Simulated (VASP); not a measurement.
# YbAl3 under changes of volume

One of the cells (20.163 Å³/atom); the others are scaled copies at fixed shape and fractional positions:

```
Yb Al
1.0
     4.32053    0.00000    0.00000
     0.00000    4.32053    0.00000
     0.00000    0.00000    4.32053
Yb Al
1 3
Direct
  0.00000 0.00000 0.00000
  0.50000 0.00000 0.50000
  0.50000 0.50000 0.00000
  0.00000 0.50000 0.50000
```

The cell comes from a database or a generator and needn't be the stable form of this composition.

| Quantity | Value |
| --- | --- |
| Program | VASP 6.6.1 |
| Functional | PBEsol |
| Potentials or basis | VASP PAW PBE potentials, release 64 (Yb, Al) |
| Cutoff | 520 eV |
| k mesh | 6 × 6 × 6 |
| Occupations | fermi-dirac, width 0.05 eV |
| Spin | collinear spin, ferromagnetic start |
| Starting moments | [1.0, 0.0, 0.0, 0.0] μB |

```tsv
volume (Å³/atom)	energy over the lowest point (meV/atom)	pressure (GPa)
18.581	0.00	-1.1
18.977	4.53	-2.6
19.372	12.41	-3.7
20.163	36.78	-5.9
20.558	52.64	-6.6
20.953	?	?
```

Task: What does the run at 20.953 Å³/atom give?

Result: Energy over the lowest point 70.57 meV/atom; pressure -7.5 GPa.

Worked out: A Birch-Murnaghan fit of order 3 (a polynomial in V^(-2/3)) to the other rows has its minimum at 18.31 Å³/atom, just outside them, with B0 = V·E''(V) = 76 GPa and B' = 4.4. It gives 70.59 meV/atom at 20.953 Å³/atom, against the run's 70.57, and -dE/dV = -7.7 GPa, against -7.5.

Energies are extrapolated to zero smearing.

Caveats: the PAW data sets were made with another functional, which shifts forces and pressure a little; without U or exact exchange the f levels are misplaced, which can close gaps and shift moments and volumes.

Time and hardware: 6 timed runs behind this (PBEsol equation of state; inputs of 4 atoms) needed 2.2 to 4 min of wall time each (median 2.6 min), on one MPI rank of Intel Xeon Platinum 8259CL (Skylake/Cascade Lake). Launch command: `mpirun -np 1 vasp_std > vasp.out`. The hosts were shared, so the times are rough.
